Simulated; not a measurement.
## LiPb: checking dH/dP = V

All numbers below come from an electronic-structure code, DFT r2SCAN, scalar-relativistic, plane waves, PAW. Settings: 500 eV cutoff, 12×12×12 k-mesh, Gaussian smearing of 0.10 eV, no spin polarisation.

Reference structure (relaxed):

```yaml
crystal:
  lattice:
    - [2.50657, 1.44717, 2.04653]
    - [-2.50657, 1.44717, 2.04653]
    - [0.00000, -2.89434, 2.04653]
  atoms:
    - { symbol: Li, position: [0.50000, 0.50000, 0.50000] }
    - { symbol: Pb, position: [0.00000, 0.00000, 0.00000] }
```

Cell and atoms were relaxed at each target pressure within the start's symmetry (Pm-3m), at zero temperature; other phases can be more stable under pressure. H = E + PV with P the target; E is the free energy at the smearing used, whose derivative the pressure is, per atom and counted from zero pressure. The mesh named is that at zero pressure; some other pressures ran on another.

Spin–orbit coupling is left out, which can shift energies with elements as heavy as these.

```
P (GPa) V (Å³/atom) E − E0 (meV) H − H0 (meV)
      0       22.271           0.0           0.0
      1       21.692           1.8         137.1
      4       20.304          22.7         529.6
     12       17.982         133.0        1479.8
     25       15.861         356.7        2831.7
     50       13.705         844.0        5121.0
     90       11.835        1636.5        8284.5
```

Thermodynamics gives dH/dP = V along a relaxed path. Integrate V over P by the trapezoid rule and compare with the computed enthalpies.

With 1 eV/Å³ = 160.22 GPa, each step adds the mean volume times ΔP / 160.22:
```tsv
P (GPa)	∫V dP (meV)	H − H0 (meV)	difference (meV)
1	137.2	137.1	0.1
4	530.4	529.6	0.8
12	1486.2	1479.8	6.4
25	2859.2	2831.7	27.6
50	5166.0	5121.0	45.0
90	8354.1	8284.5	69.6
```

V(P) curves upward, so the trapezoid rule runs high; integrating a smooth curve through the same points (P as a polynomial of degree 4 in ln V) puts that excess at about 55.7 meV at 90 GPa, against the 69.6 meV found. What is left comes from the shape of V(P) between points this far apart, and from the mesh, the smearing and the stress tolerance.

At 90 GPa, how much of the enthalpy change is stored energy and how much is the PV term?

E rises by 1636 meV/atom and PV is 90 × 11.835 / 160.22 = 6648 meV/atom, so PV makes 80 % of ΔH. So between rival structures at high pressure a small difference in volume can outweigh the difference in energy: 1 % of this volume is worth 66.5 meV/atom at this pressure.

What bulk modulus do the lowest pressures give?

From the pressures that the runs reached, -1.00 GPa (22.953 Å³) and 0.99 GPa (21.692 Å³), B = −ΔP/Δln V = 1.99 / 0.0565 = 35 GPa, a mean over that range.

Cost: 8 of the runs behind this (inputs of 2 atoms) took 34 to 82 s of wall time each (median 53 s), on one thread of Arm Neoverse V1. For example: r2SCAN cell relaxation, 82 s. Launch command: `dft run input.yaml --threads 1 --pin off --max-ram 2560MiB --backend cpu --events-out ev --progress --plain --runs-dir out`. The hosts were shared, and the program was a development build.
